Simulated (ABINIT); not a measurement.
InRh:

```xyz
2
Lattice="3.1960 0.0000 0.0000 0.0000 3.1960 0.0000 0.0000 0.0000 3.1960" Properties=species:S:1:pos:R:3 pbc="T T T"
In    1.5980    1.5980    1.5980
Rh    0.0000    0.0000    0.0000
```

* Program: ABINIT 10.8.3 (patched build)
* Task: single point
* Functional: PBE
* Potentials or basis: JTH PAW PBE v2.0
* Cutoff: 599 eV
* k mesh: 8 × 8 × 8
* Occupations: fermi-dirac, width 0.05 eV
* Spin: no spin polarisation

On this cell: pressure 6.2 GPa; largest force zero by symmetry; band gap on the k mesh none (metal or under the smearing width).

The same run follows on a disturbed copy (atoms moved at random, drawn with an rms of 0.05 Å):

```
CELL_PARAMETERS angstrom
3.19600 0.00000 0.00000
0.00000 3.19600 0.00000
0.00000 0.00000 3.19600
ATOMIC_POSITIONS crystal
In 0.47901 0.49434 0.48482
Rh 0.99671 0.98685 0.99456
```

What changes?

The energy (extrapolated to zero smearing) moves by +8.1 meV/atom; pressure 6.5 GPa; largest force 0.453 eV/Å; band gap on the k mesh none (metal or under the smearing width).

Forces in eV/Å, atoms in the order of the input:
```
In   0.373 -0.158  0.204
Rh  -0.373  0.158 -0.204
```

Stress tensor (GPa, compression positive):
```
 6.38 -0.20  0.25
-0.20  6.63 -0.11
 0.25 -0.11  6.56
```

Run times: of two timed runs behind this (PBE single point; inputs of 2 atoms), the shorter needed 23 s of wall time and the longer 2.6 min, on one thread of Arm Neoverse V1. Launch command: `abinit run.abi > log 2>&1`. The hosts were shared with other jobs.
